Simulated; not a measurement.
## HfW2 under changes of volume

One of the cells (17.670 Å³/atom); the others are scaled copies at fixed shape and fractional positions:

```xyz
3
Lattice="0.0000 2.3735 6.9010 1.6182 0.0000 6.9010 1.6182 2.3735 0.0000" Properties=species:S:1:pos:R:3 pbc="T T T"
W     1.6182    2.3735    9.2926
W     1.6182    2.3735    4.5093
Hf    0.0000    0.0000    0.0000
```

The cell comes from a database or a generator and needn't be the stable form of this composition.

* Program: an electronic-structure code
* Functional: PBE
* Potentials or basis: built-in PAW
* Cutoff: 420 eV (not typed: the program's choice for these potentials)
* k mesh: 10 × 10 × 10
* Occupations: fermi-dirac, width 0.05 eV
* Spin: no spin polarisation

| volume (Å³/atom) | energy over the lowest point (meV/atom) | pressure (GPa) | largest force (eV/Å) |
| --- | --- | --- | --- |
| 16.610 | 46.39 | 14.9 | 0.331 |
| 16.964 | 19.65 | 9.4 | 0.178 |
| 17.317 | ? | ? | ? |
| 17.670 | 0.00 | -0.2 | 0.093 |
| 18.024 | 5.04 | -4.3 | 0.213 |
| 18.377 | 18.74 | -8.1 | 0.325 |
| 18.731 | 40.28 | -11.4 | 0.427 |

What does the run at 17.317 Å³/atom give?

Energy over the lowest point 4.54 meV/atom; pressure 4.3 GPa; largest force 0.037 eV/Å.

Worked out: A Birch-Murnaghan fit of order 3 (a polynomial in V^(-2/3)) to the other rows has its minimum at 17.66 Å³/atom with B0 = V·E''(V) = 217 GPa and B' = 3.9 at fixed shape and positions, which overstates the stiffness. It gives 4.57 meV/atom at 17.317 Å³/atom, against the run's 4.54, and -dE/dV = 4.4 GPa, against 4.3.

Energies are extrapolated to zero smearing.

Cost: 7 timed runs behind this (PBE single point; inputs of 3 atoms) took 14 to 19 s of wall time each (median 16 s), on 2 threads of Intel Xeon at 2.5 GHz (Skylake/Cascade Lake). Launch command: `dft run input.yaml --threads 2 --pin off --max-ram 5120MiB --backend cpu --events-out ev --progress --plain --runs-dir out`. The hosts were shared with other jobs. The program was a development build.
